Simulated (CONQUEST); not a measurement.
# BAs: equation of state with PBE

BAs:

```
As B
1.0
     3.37785    0.00000    0.00000
     0.00000    3.37785    0.00000
     0.00000    0.00000    4.77700
As B
2 2
Direct
  0.00000 0.50000 0.25000
  0.50000 0.00000 0.75000
  0.00000 0.00000 0.00000
  0.50000 0.50000 0.50000
```

```yaml
Program: CONQUEST 1.3
Task: equation of state
Functional: PBE
Potentials_or_basis: PseudoDojo NC PBE, SZ, grid of 32 × 32 × 48 points
k_mesh: 8 × 8 × 6
Occupations: fermi-dirac, width 0.05 eV
Spin: no spin polarisation
```

```yaml
Equilibrium_volume: "14.90 Å³/atom (rough: see the caveat)"
Bulk_modulus: 112 GPa (rough)
```

Energy against volume, from the lowest point:
```tsv
volume (Å³/atom)	energy (meV/atom)
12.809	131.52
13.081	94.05
13.354	63.71
13.626	39.91
13.899	21.58
14.171	8.34
14.444	0.00
```

All runs of the series together: 2.1 min on 1 thread of AMD EPYC 7B13 (Zen 3), with other jobs on the host.

Caveat: the minimum lies near or beyond the end of the volumes run; the atomic basis is small; the basis of atomic orbitals isn't converged, which shifts pressures, moduli and gaps.
